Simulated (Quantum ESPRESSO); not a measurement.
Runs of Quantum ESPRESSO 7.5 on NbW. It takes space group Cmmm (No. 65, orthorhombic). The conventional cell has a = 3.235 Å, b = 4.547 Å, c = 4.598 Å, α = 90.00°, β = 90.00°, γ = 90.00°. W (site symmetry mmm) is surrounded by 4 W at 2.79 Å and 4 Nb at 2.81 Å. Nb (site symmetry mmm) has 4 Nb at 2.79 Å and 4 W at 2.81 Å as nearest neighbours. The cell comes from a database or a generator and needn't be the stable form of this composition.

```csv
task,level,potentials or basis,cell,k mesh,smearing,form of the LDA correlation,gap on the mesh (eV),pressure (GPa),V0 of scaled cells (Å³/atom),B0 (GPa)
equation of state,PBEsol,GBRV 1.5 PBEsol,as given,10 × 10 × 6,fermi-dirac 0.05 eV,-,-,-,16.43,251
phonons,PBEsol,GBRV 1.5 PBEsol,relaxed,8 × 8 × 5,gaussian 0.2 eV,-,none,0.0,-,-
equation of state,LDA,GBRV 1.5 LDA,as given,10 × 10 × 6,fermi-dirac 0.05 eV,PZ81,-,-,(b),263
band structure,PBEsol,GBRV 1.5 PBEsol,as given,10 × 10 × 6,fermi-dirac 0.05 eV,-,none,(a),-,-
```

Alike in all rows: no spin polarisation; cutoff (eV) 762.

Task: Estimate the missing entries.

Result: (a) -6.9; (b) 16.13.

Caveats: the cell was scaled at fixed shape and fractional positions, which overstates the stiffness of a crystal with free parameters, most of all of layers and chains (some runs); the mesh is thin for the phonons of a metal (some runs).

A k mesh can miss the band edges, and the runs leave out spin-orbit coupling on Nb, W.

A gap of «none» marks a metal or a gap under the smearing width.

Not every run made on this cell is shown here.

Wall times: PBEsol band structure (2 atoms), 48 s on 2 MPI ranks; PBEsol equation of state (2 atoms), 3.6 min on 2 MPI ranks; LDA equation of state (2 atoms), 3.7 min on 2 MPI ranks; PBEsol phonon run, 11 min on one thread. They ran on Arm Neoverse V2 or Intel Xeon Platinum 8488C (Sapphire Rapids). The times give a sense of scale, and aren't a controlled comparison. The hosts were shared with other jobs.
